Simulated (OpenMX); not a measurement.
A run of OpenMX 3.8.5 is set up as follows.

The input TlCl.dat:

```
System.CurrrentDirectory             ./
System.Name                          TlCl
DATA.PATH                            ./DFT_DATA13
level.of.stdout                      1
level.of.fileout                     0
Species.Number                       2
<Definition.of.Atomic.Species
  Tl  Tl8.0-s3p2d2f1         Tl_PBE13
  Cl  Cl7.0-s2p2d1f1         Cl_PBE13
Definition.of.Atomic.Species>

Atoms.Number                         2
Atoms.SpeciesAndCoordinates.Unit     FRAC
<Atoms.SpeciesAndCoordinates
    1  Tl   -0.0100740000    0.0085560000    0.0146510000   9.500  9.500
    2  Cl    0.4974190000    0.5070550000    0.4963650000   3.500  3.500
Atoms.SpeciesAndCoordinates>

Atoms.UnitVectors.Unit               Ang
<Atoms.UnitVectors
     3.8340000000    0.0000000000    0.0000000000
     0.0000000000    3.8340000000    0.0000000000
     0.0000000000    0.0000000000    3.8340000000
Atoms.UnitVectors>

scf.XcType                           GGA-PBE
scf.SpinPolarization                 off
scf.ElectronicTemperature            580.226
scf.energycutoff                     500.0
scf.maxIter                          100
scf.EigenvalueSolver                 band
scf.Kgrid                            7 7 7
scf.Mixing.Type                      rmm-diisk
scf.Init.Mixing.Weight               0.05
scf.Min.Mixing.Weight                0.001
scf.Max.Mixing.Weight                0.3
scf.Mixing.History                   25
scf.Mixing.StartPulay                8
scf.criterion                        1.0e-8
scf.stress.tensor                    on
MD.Type                              nomd
```

Potentials or basis: OpenMX 2013 PBE set, Tl8.0-s3p2d2f1, Cl7.0-s2p2d1f1, grid cutoff 500 Ry.

The run is started by

```bash
$ openmx TlCl.dat -nt 1 > TlCl.std
```

(1) Estimate the largest force.

(2) Predict the pressure.

(3) What does it give for the band gap on the k mesh?

(4) Estimate the Mulliken charges.

Results:

(1) 0.031 eV/Å.

(2) 1.8 GPa.

(3) 2.56 eV, indirect (least direct gap 2.57 eV).

(4) Tl +0.29; Cl -0.29 e.

Caveat: spin-orbit coupling is left out, which as a rule narrows the gap of such compounds by several tenths of an eV; an odd mesh through Γ misses points on the zone boundary, where band edges often lie; the basis of atomic orbitals isn't converged, which shifts pressures, moduli and gaps.

The PBE single point behind this (2 atoms in its input) took 1.7 min of wall time on one thread of Arm Neoverse V1. The host was shared with other jobs, which can slow a run.
